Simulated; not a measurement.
Computed with an electronic-structure code, DFT PBE, scalar-relativistic, plane waves, PAW.

Cutoff 420 eV; k points 18×18×18 on the computed 4-atom cell (Γ-centred); Gaussian smearing, width 0.10 eV; no spin polarisation.

Structure with the computed forces (eV/Å) in the last three columns:

```xyz
4
Lattice="1.5005 0.8663 5.1042 -1.5005 0.8663 5.1042 0.0000 -1.7327 5.1042" Properties=species:S:1:pos:R:3:forces:R:3 pbc="T T T" pressure_GPa=15.07
Ti    0.0000    0.0000    0.0000    0.0000    0.0000    0.0000
Mo    0.0000    0.0000    7.6563    0.0000    0.0000    0.0000
C     0.0000    0.0000   11.6047    0.0000    0.0000   -3.1450
C     0.0000    0.0000    3.7079    0.0000    0.0000    3.1450
```

Stress tensor (GPa, compression positive):

```
19.79  0.00  0.00
 0.00 19.79  0.00
 0.00  0.00  5.62
```

The PBE single point behind this (4 atoms in its input) took 39 s on one thread (processor not recorded). The program was a development build.
